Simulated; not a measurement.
## MgSe: the effect of functional

Crystal: MgSe.

```xyz
2
Lattice="0.0000 2.7614 2.7614 2.7614 0.0000 2.7614 2.7614 2.7614 0.0000" Properties=species:S:1:pos:R:3 pbc="T T T"
Se    2.7614    2.7614    2.7614
Mg    0.0000    0.0000    0.0000
```

The cell isn't the ideal one: volume scaled by 1.04.

Alike in all runs:

```yaml
Program: an electronic-structure code
Task: single point
Potentials_or_basis: all-electron LAPW, scalar-relativistic
Cutoff: 185 eV (chosen from the basis error)
Basis_error_allowed: 0.001 eV/atom
k_mesh: 8 × 8 × 8
Occupations: fermi-dirac, width 0.05 eV
Spin: no spin polarisation
```

| functional | gap on the mesh (eV) | pressure (GPa) |
| --- | --- | --- |
| LDA | 1.60 | -4.3 |
| PBEsol | 1.71 | -2.4 |
| r2SCAN | ? | ? |

Problem. What does the run with functional r2SCAN give?

Solution. gap on the mesh 2.43 eV; pressure -1.7 GPa.

A k mesh can miss the band edges.

Runs at the PBE level aren't shown here.

Timing: 3 timed runs behind this (inputs of 2 atoms) needed 1.4 to 2 s of wall time each, on one thread of AMD EPYC 9R45 (Zen 5). The hosts were shared, so the times are rough. The program was a development build.
